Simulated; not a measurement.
# EuSbAu: from the end of a run back to its start

The cell (6 atoms) is EuSbAu as an experimental structure (space group P6_3/mmc). Source: COD entry 7209387, which need not be the ambient phase.

```xyz
6
Lattice="4.6690 0.0000 0.0000 -2.3345 4.0435 0.0000 0.0000 0.0000 8.4860" Properties=species:S:1:pos:R:3 pbc="T T T"
Sb    0.0000    2.6956    2.1215
Sb    2.3345    1.3478    6.3645
Au    0.0000    2.6956    6.3645
Au    2.3345    1.3478    2.1215
Eu    0.0000    0.0000    0.0000
Eu    0.0000    0.0000    4.2430
```

Atoms are numbered from 1 in the order listed.

All numbers below come from DFT, PBE, PAW, plane waves, scalar-relativistic.

```json
{
 "Plane-wave cutoff": "420 eV",
 "k-point mesh": "6×6×3 (Γ-centred)",
 "Occupations": "Fermi–Dirac smearing, 0.1 eV"
}
```

Site moments are integrals over atomic spheres and don't add up to the total.

Spin–orbit coupling is left out, so orbital moments of the f shell are missing. A semilocal functional without U tends to delocalise d and f electrons.

The mesh is too coarse to rank close states of a metal with certainty: differences of some tens of meV/atom may change, at times in sign.

A plain SCF has the search for lower states switched off and ends at the first converged state. Ends within 0.2 meV/atom and 0.1 μB count as one state.

One run gave this history:

```tsv
iteration	Harris–Foulkes energy + 56810 (eV)	largest residual (eV)	M (μB)	absolute moment (μB)
1	0.3272	1.77e+01	14.21	14.56
2	3.6087	3.88e+00	14.10	14.40
3	4.0828	3.51e-01	13.90	14.06
4	3.9695	1.09e+00	14.06	14.34
5	4.0696	5.51e-01	14.04	14.30
6	4.1331	6.52e-03	13.96	14.15
7	4.1309	1.30e-02	13.95	14.15
8	4.1314	3.02e-03	13.96	14.16
9	4.1316	6.80e-06	13.97	14.17
10	4.1311	1.13e-05	13.97	14.17
11	4.1311	4.73e-07	13.97	14.17
12	4.1311	1.84e-07	13.97	14.17
13	4.1311	1.61e-08	13.97	14.17
```

It ended ferromagnetic, site moments Eu5 6.83, Eu6 6.83 μB, total 13.97 μB per cell, no gap on the k-mesh.

Q: These set-ups ended in different states. Which one gave the run above?
A. a moment on one site alone, plain SCF [Eu6 7.00 μB]
B. spin on, no moments given (the program may seed its own), plain SCF
C. usual moments times 0.5, signs +-, plain SCF [Eu5 3.50, Eu6 -3.50 μB]

A: B. The others ended as follows, with energies against this run: “usual moments times 0.5, signs +-, plain SCF” antiferromagnetic, +4.2 meV/atom; “a moment on one site alone, plain SCF” magnetic with very unequal moments on like atoms, +752 meV/atom.

Run times: 3 timed runs behind this (inputs of 6 atoms) took 9.8 to 46 s of wall time each, on 2 threads (processor not recorded). The program was a development build.
